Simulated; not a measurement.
# Pt: the effect of functional

The system is Pt.

```xyz
1
Lattice="-1.5842 1.5842 1.5842 1.5842 -1.5842 1.5842 1.5842 1.5842 -1.5842" Properties=species:S:1:pos:R:3 pbc="T T T"
Pt    0.0000    0.0000    0.0000
```

This isn't the form of Pt at room conditions, which is fcc.

Alike in all runs:

| Item | Value |
| --- | --- |
| Program | unnamed code |
| Task | band structure |
| Potentials or basis | all-electron LAPW, scalar-relativistic |
| Cutoff | 277 eV (chosen from the basis error) |
| Basis error allowed | 0.001 eV/atom |
| k mesh | 12 × 12 × 12 |
| Occupations | fermi-dirac, width 0.05 eV |
| Spin | no spin polarisation |

Question: One run gave: pressure -11.2 GPa. Which functional did it use?
A. LDA
B. PBEsol
C. r2SCAN

Answer: B.

```csv
functional,pressure (GPa)
PBEsol,-11.2
LDA,-16.1
r2SCAN,-6.8
```

Wall times: LDA band structure, 10 s; PBEsol band structure, 10 s; r2SCAN band structure, 14 s. They ran on one thread of Arm Neoverse V2. This isn't a like-for-like benchmark. The hosts were shared, so the times are rough. The program was a development build.
